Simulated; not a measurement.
The cell is a 6-atom cell of LaOF started from a crystallographic database; cell and atoms were relaxed with r2SCAN. Space group P4/nmm (No. 129), tetragonal; a = 4.077 Å, c = 5.825 Å in the conventional setting, 16.13 Å³ an atom. Around La lie 4 O at 2.39 Å and 4 F at 2.63 Å; around O lie 4 La at 2.39 Å; around F lie 4 La at 2.63 Å.

```yaml
crystal:
  lattice:
    - [4.07665, 0.00000, 0.00000]
    - [0.00000, 4.07665, 0.00000]
    - [0.00000, 0.00000, 5.82499]
  atoms:
    - { symbol: La, position: [0.00000, 0.50000, 0.71559] }
    - { symbol: La, position: [0.50000, 0.00000, 0.28441] }
    - { symbol: O, position: [0.00000, 0.00000, 0.50000] }
    - { symbol: O, position: [0.50000, 0.50000, 0.50000] }
    - { symbol: F, position: [0.00000, 0.00000, 0.00000] }
    - { symbol: F, position: [0.50000, 0.50000, 0.00000] }
```

3 runs of a PAW code on this cell differ in the functional (and in the settings that go with it). Levels are in eV from each run's valence top; v1 is the last filled band, c1 the first empty one.

Run A, mean stress 0.0 GPa (compression positive):
```
point     v5     v3     v1    c1    c2    c3
    Γ  -1.44  -1.22  -0.35  5.41  5.45  5.72
    X  -1.36  -1.27  -0.43  5.37  5.37  6.01
    M  -1.46  -0.55  -0.33  5.17  5.17  5.77
```

Run B, mean stress -6.6 GPa (compression positive):
```
point     v5     v3     v1    c1    c2    c3
    Γ  -1.41  -1.16  -0.36  4.67  4.86  4.95
    X  -1.35  -1.28  -0.45  4.74  4.74  5.26
    M  -1.48  -0.54  -0.33  4.63  4.63  5.01
```

Run C, mean stress -0.5 GPa (compression positive):
```
point     v5     v3     v1    c1    c2    c3
    Γ  -1.50  -1.28  -0.36  6.26  6.41  7.05
    X  -1.41  -1.31  -0.45  6.39  6.39  7.35
    M  -1.53  -0.56  -0.34  6.05  6.05  7.16
```

**Question.** Match the runs to LDA, r2SCAN, r2SCANh.

**Answer.** A is r2SCAN, B is LDA, C is r2SCANh. In order of the gap: LDA 4.46, r2SCAN 5.05, r2SCANh 6.02 eV. The stress vanishes for r2SCAN, which relaxed the cell.

The values are computed, spin-unpolarised, and not measurements.

The runs are scalar-relativistic, without spin-orbit coupling.

The program warns that its thresholds are loose for a hybrid's stress.

The meshes of the hybrids are coarse, so their gaps aren't converged to the digits shown.

Cost: 6 timed runs behind this (inputs of 6 atoms) took 3.2 s to 1.7 min of wall time each (median 15 s), on 2 threads of AMD EPYC 7R13 (Zen 3), plus one NVIDIA H100 GPU for one of the runs. Of these: LDA single point, 3.2 s on 2 threads; r2SCAN single point, 7.5 s on 2 threads; r2SCAN relaxation, 30 s on 2 threads; r2SCANh single point, 1.7 min on one NVIDIA H100 GPU, with 2 threads. Each time covers all that its run computed. The hosts were shared with other jobs. The program was a development build.
